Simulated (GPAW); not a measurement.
Runs of GPAW 26.7.0 on TaN. It takes space group Fm-3m (No. 225, cubic). The conventional cell has a = 4.423 Å, b = 4.423 Å, c = 4.423 Å, α = 90.00°, β = 90.00°, γ = 90.00°. Ta (site symmetry m-3m) has 6 N at 2.21 Å as nearest neighbours. Around N (site symmetry m-3m) lie 6 Ta at 2.21 Å. The cell comes from a database or a generator and needn't be the stable form of this composition.

```csv
level,gap on the mesh (eV),pressure (GPa),relaxed volume (Å³/atom)
PBEsol+D3(BJ)+ATM,none,0.0,10.30
PBEsol+D4,none,0.0,10.37
PBEsol,none,0.3,(a)
PBEsol+D3(BJ),none,0.0,(b)
PBEsol+D3,none,0.0,10.29
```

Alike in all rows: task relaxation of cell and atoms; potentials or basis PAW data sets generated in the run's folder for this functional, pw; no spin polarisation; cell relaxed; k mesh 10 × 10 × 10; cutoff (eV) 800; smearing fermi-dirac 0.05 eV.

**Question.** Estimate the missing entries.

**Answer.** (a) 10.45; (b) 10.25.

Caveats: the real-space grid changes only in steps as the cell moves; pairwise dispersion overbinds metals, which lowers pressure and volume (some runs).

A k mesh can miss the band edges, and the runs leave out spin-orbit coupling on Ta.

A gap of «none» marks a metal or a gap under the smearing width.

Runs at the PBE level aren't shown here.

Cost: 5 timed runs behind this (inputs of 2 atoms) took 69 s to 3 min of wall time each (median 88 s), on one thread of Arm Neoverse V1. Of these: PBEsol cell relaxation, 69 s; PBEsol+D3(BJ) cell relaxation, 87 s; PBEsol+D3 cell relaxation, 88 s; PBEsol+D4 cell relaxation, 3 min. The times give a sense of scale, and aren't a controlled comparison. The hosts were shared with other jobs, which can slow a run.
